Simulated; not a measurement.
A plane-wave DFT run (scalar-relativistic PAW potentials unless the input names others): input and command.

```yaml
crystal:
  lattice:
    - [0.0, 2.8540189139, 2.8540189139]
    - [2.8540189139, 0.0, 2.8540189139]
    - [2.8540189139, 2.8540189139, 0.0]
  atoms:
    - { symbol: Si, position: [0.0, 0.0, 0.0] }
    - { symbol: Ge, position: [0.75, 0.75, 0.75] }
basis:
  ecutwfc: 420
kpoints:
  mp_grid: { grid: [1, 1, 1] }
hamiltonian:
  xc: pbe
scf:
  occupations: { method: gaussian, width: 0.02 }
  max_iter: 75
output:
  forces: true
  eigenvalues: true
  stress: true
```

```bash
dft run input.yaml --threads 1 --pin off --max-ram 2560MiB --backend cpu --events-out ev --progress --plain --runs-dir out
```

Abridged log:
```
Basis set: ecut = 420 eV, 893 PW (Γ), exchange–correlation on 54×54×54 points (8 copies of the dense FFT grid, shifted against one another)
Bands: 13, of which v1, the nominal top of the filled ones, is band 9 counted from 1 (8 counted from 0)
Symmetry: 24 space group operations
k-points: 1
SCF iter   1: F=—  HF=-4913.502412 eV  |F-HF|=—  |Δ(HF+E_count)|=         —  Δρ=5.54e-2  dr2=1.23e0  ethr=1.77e-3  ⟨swp⟩=6.0  Hψ=84  notcnv=0
SCF iter   2: F=—  HF=-4913.262801 eV  |F-HF|=—  |Δ(HF+E_count)|=   2.40e-1  Δρ=2.47e-2  dr2=2.24e-1  ethr=1.77e-3  ⟨swp⟩=2.0  Hψ=27  notcnv=0
SCF iter   3: F=—  HF=-4913.237554 eV  |F-HF|=—  |Δ(HF+E_count)|=   2.52e-2  Δρ=4.65e-3  dr2=9.36e-3  ethr=1.24e-3  ⟨swp⟩=3.0  Hψ=26  notcnv=0
SCF iter   4: F=—  HF=-4913.234100 eV  |F-HF|=—  |Δ(HF+E_count)|=   3.45e-3  Δρ=2.35e-3  dr2=3.89e-3  ethr=5.20e-5  ⟨swp⟩=2.0  Hψ=26  notcnv=0
SCF iter   5: F=—  HF=-4913.233465 eV  |F-HF|=—  |Δ(HF+E_count)|=   6.35e-4  Δρ=7.97e-4  dr2=1.71e-4  ethr=2.16e-5  ⟨swp⟩=2.0  Hψ=17  notcnv=0
SCF iter   6: F=—  HF=-4913.233589 eV  |F-HF|=—  |Δ(HF+E_count)|=   1.24e-4  Δρ=1.91e-4  dr2=1.27e-5  ethr=9.48e-7  ⟨swp⟩=2.0  Hψ=17  notcnv=0
SCF iter   7: F=—  HF=-4913.233605 eV  |F-HF|=—  |Δ(HF+E_count)|=   1.59e-5  Δρ=3.01e-5  dr2=3.81e-7  ethr=7.08e-8  ⟨swp⟩=2.0  Hψ=17  notcnv=0
SCF iter   8: F=-4913.233606 eV  HF=-4913.233606 eV  |F-HF|=1.18e-11  |Δ(HF+E_count)|=   3.35e-7  Δρ=2.63e-6  dr2=4.24e-9  ethr=5.56e-10  ⟨swp⟩=5.0  Hψ=55  notcnv=0
SCF 1 converged in 8 iterations: F = -4913.233606 eV  dr2 = 4.24e-9
SCF converged after 8 iterations
Free energy (F): -4913.233606 eV
Harris-Foulkes:  -4913.233606 eV  (|F-HF|=1.18e-11)
Internal energy: -4913.233606 eV  (E = F + TS)
E sigma→0 (E₀):  -4913.233606 eV
Fermi energy:    7.741056 eV
--- Forces (eV/Å), atoms counted from 1 ---
  atom   1  Si     0.00000000     0.00000000     0.00000000
  atom   2  Ge     0.00000000     0.00000000     0.00000000
--- Stress (GPa, compression-positive) ---
       30.746459       0.000000       0.000000
        0.000000      30.746459       0.000000
        0.000000       0.000000      30.746459
  P = ⅓ Tr σ = 30.7465 GPa (307.465 kbar)
```

**Question.** Find the fault.

**Answer.** The fault is one k-point for a small cell (kpoints.mp_grid.grid: [8, 8, 8] → [1, 1, 1], the first being the value of the sound run). Setting it back cures it. The run converged all the same, with an energy at zero smearing 8.7 eV/atom above the reference's, pressure 30.75 GPa, largest force 0.000 eV/Å, gap on the mesh 0.85 eV, so convergence alone doesn't show that an input is right. A reference run from the same start on usual settings converged with pressure -3.75 GPa, largest force 0.000 eV/Å, gap on the mesh 0.59 eV.

It took 0.47 s on 1 thread of Arm Neoverse V1 (shared host), peak memory 0.25 GiB.